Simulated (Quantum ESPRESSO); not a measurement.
Ti2Ag, a slab with vacuum:

```
Ti Ag
1.0
     2.94533    0.00000    0.00000
     0.00000    2.94533    0.00000
     0.00000    0.00000   24.79599
Ti Ag
4 2
Direct
  0.50000 0.50000 0.30247
  0.00000 0.00000 0.37732
  0.00000 0.00000 0.54089
  0.50000 0.50000 0.61575
  0.50000 0.50000 0.45911
  0.00000 0.00000 0.69753
```

A sound run:

```yaml
Program: Quantum ESPRESSO 7.5
Task: work function
Functional: PBE
Potentials_or_basis: PseudoDojo 0.4.1 SR PBE standard
Cutoff: 1143 eV
Density_cutoff: 4572 eV
k_mesh: 9 × 9 × 1
Occupations: fermi-dirac, width 0.05 eV
Spin: no spin polarisation
```

It gives largest force 0.497 eV/Å; band gap on the k mesh none (metal or under the smearing width).

Q: What do these careless settings give instead: cutoff 571 eV in place of 1143 eV; density cutoff 2286 eV in place of 4572 eV?

A: Largest force 0.320 eV/Å; band gap on the k mesh none (metal or under the smearing width). The run converged, but these numbers show the error of the settings and aren't properties of the slab.

Time and hardware: of two timed runs behind this, the shorter needed 5.1 min of wall time and the longer 18 min, on 2 MPI ranks of Arm Neoverse V1. The hosts were shared with other jobs.
